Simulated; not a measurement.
# Nb2O5: a sublattice moved along a line

These are results of an electronic-structure code, DFT PBEsol, scalar-relativistic, plane waves, PAW, not measurements. The runs took a 420 eV cutoff, a Γ-centred 8×8×8 mesh and Gaussian smearing (0.05 eV). No spin polarisation. Energies are free energies at this smearing, counted from the undisturbed cell; pressure is positive in compression.

Reference structure (relaxed at this level; it needn't be the usual structure):

```yaml
crystal:
  lattice:
    - [6.43409, -1.91020, 0.01018]
    - [6.43409, 1.91020, 0.01018]
    - [-0.05191, 0.00000, 3.95799]
  atoms:
    - { symbol: Nb, position: [0.85338, 0.85338, 0.93762] }
    - { symbol: Nb, position: [0.14662, 0.14662, 0.06238] }
    - { symbol: O, position: [0.85114, 0.85114, 0.48675] }
    - { symbol: O, position: [0.14886, 0.14886, 0.51325] }
    - { symbol: O, position: [0.00000, 0.00000, 0.00000] }
    - { symbol: O, position: [0.68485, 0.68485, 0.00376] }
    - { symbol: O, position: [0.31515, 0.31515, 0.99624] }
```

Every Nb atom is moved by x along the Cartesian unit vector (1.000, 0.000, 0.000); the cell and all other atoms stay fixed.

Task: Over the sampled range (-0.2000 to 0.1750), is the undisturbed cell the lowest point?

Result: Yes, every other sampled point lies higher.

Task: Does the gap on the k-mesh survive along the scan?

Result: It is 2.17 eV in the undisturbed cell and stays between 2.03 and 2.17 eV.

The scan:

| x (Å) | ΔE (meV/cell) |
| --- | --- |
| -0.2000 | 498.4 |
| -0.1000 | 101.0 |
| 0.0000 | 0.0 |
| 0.0250 | 5.8 |
| 0.0500 | 23.7 |
| 0.0750 | 54.8 |
| 0.1250 | 165.1 |
| 0.1500 | 250.1 |
| 0.1750 | 359.8 |

Run times: 9 of the runs behind this (PBEsol single point; inputs of 7 atoms) took 13 to 21 s of wall time each (median 14 s), on 2 threads of Intel Xeon 6975P-C (Granite Rapids) or Intel Xeon at 2.7 GHz. Launch command: `dft run input.yaml --threads 2 --pin off --max-ram 5120MiB --backend cpu --events-out ev --progress --plain --runs-dir out`. The hosts were shared, and the program was a development build.
